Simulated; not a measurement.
## Property card for CrB

These are results of an electronic-structure code, DFT PBE, scalar-relativistic, plane waves, PAW, not measurements.

Plane waves to 420 eV, a k mesh through Γ of 16×16×16 on the computed 4-atom cell and Gaussian smearing (0.10 eV); no spin polarisation.

The structure is relaxed at this level of theory with its symmetry kept, and needn't be the ground state of this composition.

Space group Cmcm (No. 63), orthorhombic, a = 2.925 Å, b = 7.836 Å, c = 2.914 Å. Cr is surrounded by 7 B at 2.16–2.27 Å; B is surrounded by 2 B at 1.77 Å and 7 Cr at 2.16–2.27 Å.

| Quantity | Value |
| --- | --- |
| Volume per atom | 8.35 Å³ |
| Formation energy from the elements' standard states (uncorrected) | -0.526 eV/atom |
| Kohn–Sham band gap | none (metal) |
| Density of states at the Fermi level | 2.9 states/eV per cell |
| Orbital (Löwdin) character within 0.5 eV of the Fermi level | Cr 3d 93 % |
| Bader charge by site (e) | Cr (2 in the cell) 0.78, B (2 in the cell) -0.78 |

A magnetic start lost its moments in a first run, so spin was left out; other magnetic orders weren't tried.

It was relaxed from a cell as deposited in COD. Löwdin shares on free-atom orbitals overweight diffuse shells.

Wall-clock times with 4 atoms in the input, where recorded: PBE single point (2 runs), 30 s to 4.6 min each; PBE cell relaxation, 5.6 min. They ran on one thread of Intel Xeon at 2.5 GHz (Skylake/Cascade Lake). The times give a sense of scale, and aren't a controlled comparison. The hosts were shared with other jobs. The program was a development build.
